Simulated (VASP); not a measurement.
# Sr2HN (R-3m) in VASP: electric field gradients with PBEsol

Aim: the electric field gradients of Sr2HN with PBEsol.

Program: VASP 6.6.1. These are calculated values, not measurements. Logs are shortened: lines on timing, memory, paths and dates and some standing lists are left out, and cuts for length are marked.

## Step 1: The structure

Symmetry: R-3m, No. 166, trigonal system. Conventional cell: a = 3.813 Å, b = 3.813 Å, c = 18.907 Å, α = 90.00°, β = 90.00°, γ = 120.00°. Sr (site symmetry 3m) is surrounded by 3 N at 2.59 Å and 3 H at 2.84 Å. H (site symmetry -3m) is surrounded by 6 Sr at 2.84 Å. Around N (site symmetry -3m) lie 6 Sr at 2.59 Å.

The cell comes from a database or a generator and needn't be the stable form of this composition.

## Step 2: Electric field gradients, PBEsol

INCAR

```
SYSTEM = Sr2HN
PREC     = Accurate       ! precision mode
ENCUT    = 520            ! plane-wave cutoff, eV
EDIFF    = 1E-8           ! SCF threshold, eV
ISMEAR   = -1             ! smearing method
SIGMA    = 0.01           ! smearing width, eV
LREAL    = .FALSE.        ! projectors in reciprocal space
LASPH    = .TRUE.         ! aspherical terms in the spheres
NELM     = 100            ! most SCF steps
ALGO     = Fast           ! electronic algorithm
ISIF     = 2              ! what is computed and relaxed
LWAVE    = .FALSE.        ! write WAVECAR
LCHARG   = .FALSE.        ! write CHGCAR
GGA      = PS             ! functional
LEFG     = .TRUE.       
NBANDS   = 21             ! bands
```

KPOINTS

```
Automatic mesh
0
G
  9 9 9
  0 0 0
```

POSCAR

```
Sr2HN
1.0
    1.9067488437      1.1008619582      6.3022610000
   -1.9067488437      1.1008619582      6.3022610000
    0.0000000000     -2.2017239164      6.3022610000
Sr H N
2 1 1
Direct
    0.7612558800      0.7612558800      0.7612558800
    0.2387441200      0.2387441200      0.2387441200
    0.0000000000      0.0000000000      0.0000000000
    0.5000000000      0.5000000000      0.5000000000
```

Potentials or basis: VASP PAW PBE potentials, release 64 (Sr_sv, H, N).

On the command line:

```
$ cat potpaw_PBE.64/Sr_sv/POTCAR potpaw_PBE.64/H/POTCAR potpaw_PBE.64/N/POTCAR > POTCAR
$ mpirun -np 1 vasp_std > vasp.out
```

OUTCAR:

```text
SYSTEM = Sr2HN
   PREC = Accurate
   ENCUT = 520
   EDIFF = 1E-8
   ISMEAR = -1
   LREAL = .FALSE.
   LASPH = .TRUE.
   NELM = 100
   ISIF = 2
   GGA = PS

 ion  position               nearest neighbor table
   1  0.761  0.761  0.761-   4 2.59   4 2.59   4 2.59   3 2.84   3 2.84   3 2.84   2 3.50   2 3.50
                             2 3.50   2 4.20   2 4.20   2 4.20
   2  0.239  0.239  0.239-   4 2.59   4 2.59   4 2.59   3 2.84   3 2.84   3 2.84   1 3.50   1 3.50
                             1 3.50   1 4.20   1 4.20   1 4.20
   3  0.000  0.000  0.000-   1 2.84   1 2.84   2 2.84   2 2.84   1 2.84   2 2.84
   4  0.500  0.500  0.500-   2 2.59   2 2.59   1 2.59   1 2.59   2 2.59   1 2.59

  LATTYP: Found a trigonal (rhomboedric) cell.
 ALAT       =     6.6757832436
 COS(alpha) =     0.8368404402

  Lattice vectors:

 A1 = (   1.9067488437,   1.1008619582,   6.3022610000)
 A2 = (  -1.9067488437,   1.1008619582,   6.3022610000)
 A3 = (   0.0000000000,  -2.2017239164,   6.3022610000)

Analysis of symmetry for initial positions (statically):
=====================================================================
 Subroutine PRICEL returns:
 Original cell was already a primitive cell.

 Routine SETGRP: Setting up the symmetry group for a
 trigonal (rhombohedral) supercell.

 Subroutine GETGRP returns: Found 12 space group operations
 (whereof 12 operations were pure point group operations)
 out of a pool of 12 trial point group operations.

The static configuration has the point symmetry D_3d.

Analysis of symmetry for dynamics (positions and initial velocities):
=====================================================================
 Subroutine PRICEL returns:
 Original cell was already a primitive cell.

 Routine SETGRP: Setting up the symmetry group for a
 trigonal (rhombohedral) supercell.

 Subroutine GETGRP returns: Found 12 space group operations
 (whereof 12 operations were pure point group operations)
 out of a pool of 12 trial point group operations.

The dynamic configuration has the point symmetry D_3d.

 Subroutine INISYM returns: Found 12 space group operations
 (whereof 12 operations are pure point group operations),
 and found     1 'primitive' translations

----------------------------------------------------------------------------------------

                                     Primitive cell

  volume of cell :      79.3732

  direct lattice vectors                    reciprocal lattice vectors
     1.906748844  1.100861958  6.302261000     0.262226460  0.151396517  0.052891071
    -1.906748844  1.100861958  6.302261000    -0.262226460  0.151396517  0.052891071
     0.000000000 -2.201723916  6.302261000     0.000000000 -0.302793035  0.052891071

  length of vectors
     6.675783244  6.675783244  6.675783244     0.307377760  0.307377760  0.307377760

  position of ions in fractional coordinates (direct lattice)
     0.761255880  0.761255880  0.761255880
     0.238744120  0.238744120  0.238744120
     0.000000000  0.000000000  0.000000000
     0.500000000  0.500000000  0.500000000

  ion indices of the primitive-cell ions
   primitive index   ion index
                 1           1
                 2           2
                 3           3
                 4           4

----------------------------------------------------------------------------------------

 KPOINTS: Automatic mesh

Automatic generation of k-mesh.
 Grid dimensions read from file:
 generate k-points for:    9    9    9

 Generating k-lattice:

  Cartesian coordinates                     Fractional coordinates (reciprocal lattice)
     0.029136273  0.016821835  0.005876786     0.111111111  0.000000000  0.000000000
    -0.029136273  0.016821835  0.005876786     0.000000000  0.111111111  0.000000000
     0.000000000 -0.033643671  0.005876786     0.000000000  0.000000000  0.111111111

  Length of vectors
     0.034153084  0.034153084  0.034153084

  Shift w.r.t. Gamma in fractional coordinates (k-lattice)
     0.000000000  0.000000000  0.000000000

 Subroutine IBZKPT returns following result:
 ===========================================

 Found     85 irreducible k-points:

 Following reciprocal coordinates:
            Coordinates               Weight
  0.000000  0.000000  0.000000      1.000000
  0.111111 -0.000000 -0.000000      6.000000
  0.222222 -0.000000 -0.000000      6.000000
  0.333333 -0.000000 -0.000000      6.000000
  0.444444 -0.000000 -0.000000      6.000000
  0.111111  0.111111 -0.000000      6.000000
[... 16 lines left out ...]
 -0.333333  0.333333  0.000000      6.000000
  0.444444  0.444444 -0.000000      6.000000
 [... further k-points ...]
   k-points           NKPTS =     85   k-points in BZ     NKDIM =     85   number of bands    NBANDS=     21
   number of dos      NEDOS =    301   number of ions     NIONS =      4
   total plane-waves  NPLWV = 125000
   dimension x,y,z NGX =    50 NGY =   50 NGZ =   50
   dimension x,y,z NGXF=   100 NGYF=  100 NGZF=  100
   ions per type =               2   1   1
   NGX,Y,Z   is equivalent  to a cutoff of  12.45, 12.45, 12.45 a.u.
   NGXF,Y,Z  is equivalent  to a cutoff of  24.90, 24.90, 24.90 a.u.
 SYSTEM =  Sr2HN
   PREC   = accura    normal or accurate (medium, high low for compatibility)
   ISTART =      0    job   : 0-new  1-cont  2-samecut
   ICHARG =      2    charge: 1-file 2-atom 10-const
   ISPIN  =      1    spin polarized calculation?
   LNONCOLLINEAR =      F non collinear calculations
   LSORBIT =      F    spin-orbit coupling
   LASPH  =      T    aspherical Exc in radial PAW
   ENCUT  =  520.0 eV  38.22 Ry    6.18 a.u.  12.41 12.41 12.41*2*pi/ulx,y,z
   NELM   =    100;   NELMIN=  2; NELMDL= -5     # of ELM steps
   EDIFF  = 0.1E-07   stopping-criterion for ELM
   LREAL  =      F    real-space projection
   EDIFFG = 0.1E-06   stopping-criterion for IOM
   NSW    =      0    number of steps for IOM
   IBRION =     -1    ionic relax: 0-MD 1-quasi-New 2-CG
   NFREE  =      0    steps in history (QN), initial steepest desc. (CG)
   ISIF   =      2    stress and relaxation
   ISYM   =      2    0-nonsym 1-usesym 2-fastsym
   POTIM  = 0.5000    time-step for ionic-motion
   TEBEG  =    0.0;   TEEND  =   0.0 temperature during run
   PSTRESS=    0.0 pullay stress
   NELECT =      26.0000    total number of electrons
   NUPDOWN=      -1.0000    fix difference up-down
   EMIN   =  10.00;   EMAX   =-10.00  energy-range for DOS
   EFERMI =   0.00;   METHOD = LEGACY
   ISMEAR =    -1;   SIGMA  =   0.01  broadening in eV -4-tet -1-fermi 0-gaus
   EFERMI_NEDOS =   21; number of points for ismear=-14 and -15
   IALGO  =     68    algorithm
   IMIX   =      4    mixing-type and parameters
     AMIX     =   0.40;   BMIX     =  1.00
     AMIX_MAG =   1.60;   BMIX_MAG =  1.00
  volume/ion in A,a.u.               =      19.84       133.91
  Fermi-wavevector in a.u.,A,eV,Ry     =   1.128517  2.132587 17.327696  1.273550
  Thomas-Fermi vector in A             =   2.265207
   LORBIT       =      0    0 simple, 1 ext, 2 COOP (PROOUT), +10 PAW based schemes
   GGA     = PS    functional components
   LHFCALC =     F    Hartree Fock is set to
   AEXX    =    0.0000 exact exchange contribution
   IVDW    =     0    specifies the selected vdW correction
   LEPSILON=     F    determine dielectric tensor
   LRPA    =     F    only Hartree local field effects (RPA)
 non-spin polarized calculation
 RMM-DIIS sequential band-by-band and
  energy-cutoff  :      520.00
  volume of cell :       79.37
 maximum number of plane-waves:      2156
 NGX is ok and might be reduce to    50
   NGX = 25   NGY = 25   NGZ = 25

 number of electron      26.0000001 magnetization

 Free energy of the ion-electron system (eV)
  ---------------------------------------------------
  ext. energy  EPLUGINS =         0.00000000
  ---------------------------------------------------
  free energy    TOTEN  =       -18.27894251 eV

  energy without entropy =      -18.27894251  energy(sigma->0) =      -18.27894251

 E-fermi :   1.9371     XC(G=0):  -9.1835

 val. band max:        1.6406791436   @ k =  -0.3333   0.4444   0.2222
 cond. band min:       3.4808539295   @ k =   0.4444  -0.0000  -0.0000
 fundamental gap:      1.8401747859
 Fermi energy:         1.9371412780

 k-point     1 :       0.0000    0.0000    0.0000
  band No.  band energies     occupation
      1     -32.0259      2.00000
      2     -31.9230      2.00000
      3     -14.7426      2.00000
      4     -13.8769      2.00000
      5     -13.8769      2.00000
      6     -13.8189      2.00000
[... 13 lines left out ...]
     20       8.3227      0.00000
     21       8.3684      0.00000

 k-point     2 :       0.1111   -0.0000   -0.0000
  band No.  band energies     occupation
      1     -32.0173      2.00000
      2     -31.9203      2.00000
      3     -14.7123      2.00000
      4     -13.9633      2.00000
      5     -13.8983      2.00000
      6     -13.8568      2.00000
[... 13 lines left out ...]
     20       8.1132      0.00000
     21       8.7674      0.00000

 k-point     3 :       0.2222   -0.0000   -0.0000
  band No.  band energies     occupation
      1     -31.9947      2.00000
      2     -31.9144      2.00000
      3     -14.6433      2.00000
      4     -14.1529      2.00000
      5     -14.0116      2.00000
      6     -13.9491      2.00000
[... 13 lines left out ...]
     20       8.4613      0.00000
     21       9.0786      0.00000
[... 457 lines left out ...]
 k-point    23 :      -0.3333    0.3333    0.0000
  band No.  band energies     occupation
      1     -31.9199      2.00000
      2     -31.9199      2.00000
      3     -14.5620      2.00000
      4     -14.3723      2.00000
      5     -14.3498      2.00000
      6     -14.0906      2.00000
[... 13 lines left out ...]
     20       9.5020      0.00000
     21      10.1751      0.00000

 k-point    24 :       0.4444    0.4444   -0.0000
  band No.  band energies     occupation
      1     -31.9454      2.00000
      2     -31.9095      2.00000
      3     -14.7225      2.00000
      4     -14.4781      2.00000
      5     -14.0612      2.00000
      6     -14.0393      2.00000
[... 13 lines left out ...]
     20       9.5624      0.00000
     21       9.8202      0.00000

 [... further k-points ...]

------------------------ aborting loop because EDIFF is reached ----------------------------------------

  FORCE on cell =-STRESS in cart. coord.  units (eV):
  Direction    XX          YY          ZZ          XY          YZ          ZX
  --------------------------------------------------------------------------------------
  -------------------------------------------------------------------------------------
  Total       -0.8024701     -0.8024701     -0.5901802      0.0000000      0.0000000      0.0000000
  in kB      -16.1981508    -16.1981508    -11.9130026      0.0000000      0.0000000      0.0000000
  external PRESSURE =     -14.7697681 kB  Pullay stress =       0.0000000 kB

 VOLUME and BASIS-vectors are now :
 -----------------------------------------------------------------------------
  energy-cutoff  :      520.00
  volume of cell :       79.37
      direct lattice vectors                 reciprocal lattice vectors
     1.906748844  1.100861958  6.302261000     0.262226460  0.151396517  0.052891071
    -1.906748844  1.100861958  6.302261000    -0.262226460  0.151396517  0.052891071
     0.000000000 -2.201723916  6.302261000     0.000000000 -0.302793035  0.052891071

 POSITION                                       TOTAL-FORCE (eV/Angst)
 -----------------------------------------------------------------------------------
      0.00000      0.00000     14.39290         0.000000     -0.000000      0.081986
      0.00000      0.00000      4.51388         0.000000      0.000000     -0.081986
      0.00000      0.00000      0.00000         0.000000      0.000000     -0.000000
      0.00000      0.00000      9.45339        -0.000000      0.000000     -0.000000
 -----------------------------------------------------------------------------------
    total drift:                                0.000000     -0.000000      0.000000

  FREE ENERGIE OF THE ION-ELECTRON SYSTEM (eV)
  ---------------------------------------------------
  free  energy   TOTEN  =       -18.2789425080 eV

  energy  without entropy=      -18.2789425080  energy(sigma->0) =      -18.27894251

 Electric field gradients (V/A^2)
---------------------------------------------------------------------
 ion       V_xx      V_yy      V_zz      V_xy      V_xz      V_yz
---------------------------------------------------------------------
   1     -22.262   -22.262    44.525     0.000    -0.000     0.000
   2     -22.262   -22.262    44.525    -0.000     0.000     0.000
   3      -0.103    -0.103     0.207     0.000     0.000     0.000
   4      -5.873    -5.873    11.747     0.000    -0.000     0.000
---------------------------------------------------------------------

 Electric field gradients after diagonalization (V/A^2)
 (convention: |V_zz| > |V_xx| > |V_yy|)
----------------------------------------------------------------------
 ion       V_xx      V_yy      V_zz     asymmetry (V_yy - V_xx)/ V_zz
----------------------------------------------------------------------
   1     -22.262   -22.262    44.525       0.000
   2     -22.262   -22.262    44.525       0.000
   3      -0.103    -0.103     0.207       0.000
   4      -5.873    -5.873    11.747       0.000
----------------------------------------------------------------------

           NMR quadrupolar parameters

 Cq : quadrupolar parameter    Cq=e*Q*V_zz/h
 eta: asymmetry parameters     (V_yy - V_xx)/ V_zz
 Q  : nuclear electric quadrupole moment in mb (millibarn)
----------------------------------------------------------------------
 ion       Cq(MHz)       eta       Q (mb)
----------------------------------------------------------------------
   1       0.108       0.000       1.000
   2       0.108       0.000       1.000
   3       0.000       0.000       1.000
   4       0.028       0.000       1.000
----------------------------------------------------------------------
```

It took 15 min on 1 thread of Intel Xeon Platinum 8488C (Sapphire Rapids), shared host; peak memory 0.45 GiB.

What came out:

```
Free energy            : -18.2789 eV
Pressure               : -1.5 GPa
Largest force          : 0.082 eV/Å
Band gap on the k mesh : 1.84 eV, indirect (least direct gap 1.85 eV)
```

Forces in eV/Å, atoms in the order of the input:
```
Sr   0.000  0.000  0.082
Sr   0.000  0.000 -0.082
H    0.000  0.000  0.000
N    0.000  0.000  0.000
```

Levels at points of the mesh, in eV from the valence-band top:
```tsv
k point	band 10	band 11	band 12	band 13	band 14	band 15	band 16	band 17
(0.00, 0.00, 0.00)	-3.46	-1.55	-0.21	-0.21	4.37	4.61	4.67	4.67
```

Electric field gradients, principal values (V/Å²):
```tsv
atom	Vxx	Vyy	Vzz
1 Sr	-22.262	-22.262	44.525
2 Sr	-22.262	-22.262	44.525
3 H	-0.103	-0.103	0.207
4 N	-5.873	-5.873	11.747
```

Caveat: the PAW data sets were made with another functional, which shifts forces and pressure a little; an odd mesh through Γ misses points on the zone boundary, where band edges often lie.
